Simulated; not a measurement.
Sr₃SnO (Pm-3m)

Computed with DFT PBE, scalar-relativistic, plane waves, PAW.

Plane waves to 420 eV, a k mesh through Γ of 8×8×8 on the computed 5-atom cell and Gaussian smearing (0.10 eV); no spin polarisation.

The structure is relaxed at this level of theory with its symmetry kept. Whether it is the stable form of this composition wasn't checked.

```
Sr Sn O
1.0
     5.17370    0.00000    0.00000
     0.00000    5.17370    0.00000
     0.00000    0.00000    5.17370
Sr Sn O
3 1 1
Direct
  0.00000 0.50000 0.50000
  0.50000 0.00000 0.50000
  0.50000 0.50000 0.00000
  0.00000 0.00000 0.00000
  0.50000 0.50000 0.50000
```

**Question.** Formation energy from the elements' standard states (uncorrected)?

**Answer.** -1.507 eV/atom.

**Question.** Density of states at the Fermi level?

**Answer.** 0.05 states/eV per cell (so small that it hangs on the mesh: a semimetal, or crossings between mesh points).

**Question.** Bulk modulus?

**Answer.** 44 GPa.

**Question.** Its pressure derivative?

**Answer.** 4.4.

**Question.** Bader charges (e)?

**Answer.** Sr (3 in the cell) 1.28, Sn (1 in the cell) -2.31, O (1 in the cell) -1.52.

Cost: 9 runs of about 1.6 core-minutes in all, on Intel Xeon Platinum 8581C (Emerald Rapids) (shared hosts).